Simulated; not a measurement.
## What a change of settings does to a run on CdAg

Structure from Materials Project entry mp-2642 (possibly hypothetical), not relaxed further. The listed cell was then made from it by scaling, straining or moving an atom.

First run: DFT, r2SCAN, PAW with the program's default frozen-core files, scalar-relativistic.

Command: `dft run input.yaml --threads 1 --pin off --max-ram 2048MiB --backend cpu --events-out ev --progress --plain --runs-dir out` The run took 9.4 s on 1 thread of Arm Neoverse V1, with other jobs on the host.

```yaml
crystal:
  lattice:
    - [3.330214369, 0.0, 0.0]
    - [0.0, 3.330214369, 0.0]
    - [0.0, 0.0, 3.330214369]
  atoms:
    - { symbol: Cd, position: [0.5, 0.5, 0.5] }
    - { symbol: Ag, position: [0.0, 0.0, 0.0] }
kpoints:
  mp_grid: { grid: [11, 11, 11] }
scf:
  occupations: { method: fermi_dirac, width: 0.05 }
hamiltonian:
  xc: r2scan
  pseudopotentials: { kind: paw }
output:
  forces: true
  stress: true
  eigenvalues: true
  efg: { contact_densities: true }
```

Result: converged; pressure 1.08 GPa; 7 SCF iterations.

A second input differs as follows:

```diff
@@ -11,4 +11,5 @@
 scf:
   occupations: { method: fermi_dirac, width: 0.05 }
+  max_iter: 3
 hamiltonian:
   xc: r2scan
```

Question: What is wrong with it, and what does the program do?

Answer: The fault is too few SCF iterations. The run did not converge (3 SCF iterations). The log ends:
```
Functional: x = r2scan, c = r2scan; τ floored in thin density (d = 2e-4 eV/Å³)
SCF iter   1: F=—  HF=-15872.262467 eV  |F-HF|=—  |Δ(HF+E_count)|=         —  Δρ=9.23e-3  dr2=3.11e-2  dr2_τ=9.02e-3  ethr=1.77e-3  ⟨swp⟩=4.0  Hψ=11565  notcnv=0
preconditioner: auto → Kerker (q_TF=auto, 2.753 Å⁻¹)  [metal: Δε(μ)=0.061 eV  Ē_g=13.722 eV  σ=0.050 eV  W_gap=0.30  n_scr=18 (ndim 8)  ℏωp=29.3 eV  f_vac=0.000  D(μ)=0.57/eV (n_scr^D=0)]
SCF iter   2: F=—  HF=-15872.257309 eV  |F-HF|=—  |Δ(HF+E_count)|=   5.16e-3  Δρ=4.67e-3  dr2=6.01e-3  dr2_τ=7.04e-4  ethr=7.98e-5  ⟨swp⟩=3.0  Hψ=7833  notcnv=0
SCF iter   3: F=—  HF=-15872.256689 eV  |F-HF|=—  |Δ(HF+E_count)|=   6.21e-4  Δρ=1.56e-3  dr2=8.11e-4  dr2_τ=4.05e-5  ethr=1.54e-5  ⟨swp⟩=3.0  Hψ=6605  notcnv=0
Error: did not converge after 3 iterations: dr2 = 8.11e-4 (threshold 1.00e-7), under the density mixer `msr1`, which `scf.mixing.algorithm: auto` chose by the deck's other keys (type `scf.mixing.algorithm: msr1` to keep it); raise `scf.max_iter`, which need not help a stalled SCF, or adjust the mixing (`scf.mixing`) or, under a smearing, its width (`scf.occupations.width`, in either direction: another width is another result); this SCF holds its density and magnetisation to the symmetry operations that it keeps, and cannot end on a state that breaks one of them: if the state sought breaks one, re-run with `crystal.symmetry.detect: false`, without `crystal.symmetry.time_reversal: true`, on a non-collinear deck whose state breaks time reversal, with `crystal.symmetry.time_reversal: false` beside it (there exact exchange or a DFT+U term alone can polarise the run; a magnetic state wants starting moments), where the deck allows it (that run may end on another state, and need not converge either); this run sums exchange and correlation on more points than the dense box has (`basis.xc_grid`), where a deck that converges on the dense box may not converge: try another level (where the key is left out runs that use forces, runs that use the stress, dielectric runs by a finite field, finite-displacement phonons, runs of phonons.displacement_patterns under a GGA or a meta-GGA, phonons by method: dfpt, dielectric runs by the response, runs on support functions, runs on PAW files under a meta-GGA or a hybrid on one, runs at kind: all_electron or under a hybrid on a GGA, runs under a text's formulas of a gradient, and runs on PAW files that evaluate rPW86 or Becke's exchange or LYP's correlation can take a finer level, which can go by the root key accuracy; a number is taken as typed), or, where it is served, `1`, the dense box, on which forces and the stress change with where the atoms sit on the grid; a lower level also moves a field's Born charges, by the response (dielectric, § Limitations, in the input reference) or by a finite field; under a meta-GGA, try another mixer (`scf.mixing.algorithm: anderson` or `broyden`); mind that the stability of the state on which such a run converges can go unchecked at the default of `scf.lower_state_search`; see `basis.xc_grid`, Limitations — the other mixer that `auto` picks from is left to try (`scf.mixing.algorithm: broyden`); it can need more iterations, either can converge an SCF that the other leaves open, and the two can end on different states; the input reference at `scf.mixing.algorithm` says more, and from which start to try it
```
